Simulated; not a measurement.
A run of the program is set up as follows.

File input.yaml:

```yaml
crystal:
  lattice:
    - [0.0, 2.92585, 2.92585]
    - [2.92585, 0.0, 2.92585]
    - [2.92585, 2.92585, 0.0]
  atoms:
    - { symbol: Hg, position: [0.0, 0.0, 0.0] }
    - { symbol: S, position: [0.75, 0.75, 0.75] }
kpoints:
  mp_grid: { grid: [8, 8, 8] }
scf:
  occupations: { method: gaussian, width: 0.1 }
hamiltonian:
  xc: lda
  pseudopotentials: { kind: all_electron, lapw: { basis_error: 0.001 } }
output:
  forces: true
  stress: true
  eigenvalues: true
```

Potentials or basis: all-electron LAPW, scalar-relativistic.

Launch:

```bash
$ dft run input.yaml --threads 1 --pin off --max-ram 3072MiB --backend cpu --events-out ev --progress --plain --runs-dir out
```

(1) What does it give for the pressure?

(2) Estimate the band gap on the k mesh.

## Answers

(1) -1.3 GPa.

(2) none (metal or under the smearing width).

Timing: the LDA single point behind this (2 atoms in its input) took 27 s (wall time) on one thread of Intel Xeon at 2.5 GHz (Skylake/Cascade Lake), with a peak memory of 0.32 GiB. The host was shared with other jobs. The program was a development build.
